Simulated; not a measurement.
## TaAl₃: enthalpy against pressure

TaAl₃, I4/mmm, a = 3.829 Å, c = 8.503 Å. The structure is a COD entry; whether it is the stable form wasn't checked. The program: PBEsol, PAW, 420 eV, Γ-centred 16×16×16 mesh on 4 atoms, Gaussian smearing 0.10 eV; no spin polarisation. Cell and atoms are relaxed at each pressure, and no other structure is tried, so the rows at high pressure may lie past a change of phase. y is the enthalpy over the state at zero pressure; there V0 = 15.584 Å³/atom. The pressures are the targets, met within 0.05 GPa.

| P (GPa) | y (eV/atom) |
| --- | --- |
| -2.0 | -0.1959 |
| 0.0 | 0.0000 |
| 2.0 | 0.1931 |
| 5.0 | 0.4779 |
| 10.0 | ? |
| 20.0 | 1.8300 |
| 40.0 | 3.4928 |

Q: Fit y = c1 P + c2 P² + c3 P³ to the other rows, say what c1 and c2 mean, and predict the missing value.

A: Least squares on the rows shown. y = 0.097177 P − 0.00032136 P² + 1.8738×10⁻⁶ P³. Since dH/dP = V, c1 is V0: 0.097177 eV/GPa × 160.2 = 15.568 Å³ against 15.584; c2 = −V0/(2B0) gives B0 = 151 GPa, where a Birch–Murnaghan fit to the volumes of the same runs (not shown) gives 138 GPa: a cubic over this range folds the higher terms into c2. At P = 10.0 the fit asked for gives 0.9415 eV/atom. The run gave 0.9410 eV/atom, so the fit is 0.0005 eV/atom too high, a small miss on the scale of the series.

Spin–orbit coupling is left out, which can shift energies with elements as heavy as these.

Cost: 7 of the runs behind this (inputs of 4 atoms) took 31 to 95 s of wall time each (median 35 s), on one thread of Arm Neoverse V1 or Intel Xeon 6975P-C (Granite Rapids). For example: PBEsol cell relaxation, 95 s. Launch command: `dft run input.yaml --threads 1 --pin off --max-ram 2560MiB --backend cpu --events-out ev --progress --plain --runs-dir out`. The hosts were shared with other jobs. The program was a development build.
